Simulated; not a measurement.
# TiRh: the effect of functional

Crystal: TiRh.

```
CELL_PARAMETERS angstrom
3.15620 0.00000 0.00000
0.00000 3.15620 0.00000
0.00000 0.00000 3.15620
ATOMIC_POSITIONS crystal
Rh 0.00000 0.00000 0.00000
Ti 0.50000 0.50000 0.50000
```

The cell comes from a database or a generator and needn't be the stable form of this composition.

The cell isn't the ideal one: volume scaled by 1.04.

Alike in all runs:

| Item | Value |
| --- | --- |
| Program | unnamed code |
| Task | single point |
| Potentials or basis | built-in PAW |
| k mesh | 9 × 9 × 9 |
| Occupations | fermi-dirac, width 0.05 eV |
| Spin | no spin polarisation |

| functional | cutoff | pressure (GPa) |
| --- | --- | --- |
| LDA | 420 eV (not typed: the program's choice for these potentials) | -18.9 |
| PBEsol | 420 eV (not typed: the program's choice for these potentials) | ? |
| r2SCAN | 500 eV (not typed: the program's choice for these potentials) | -11.1 |

Problem. What does the run with functional PBEsol give?

Solution. Pressure -14.1 GPa.

Caveats: the PAW data sets come from PBE, with cores solved anew for the run's functional, which leaves a small shift of forces and pressure.

Runs at the PBE level aren't shown here.

Wall time of the runs with 2 atoms in the input: PBEsol single point, 2.1 s; LDA single point, 2.5 s; r2SCAN single point, 5 s. They ran on 2 threads of Intel Xeon at 2.5 GHz (Skylake/Cascade Lake). The times give a sense of scale, and aren't a controlled comparison. The hosts were shared, and the program was a development build.
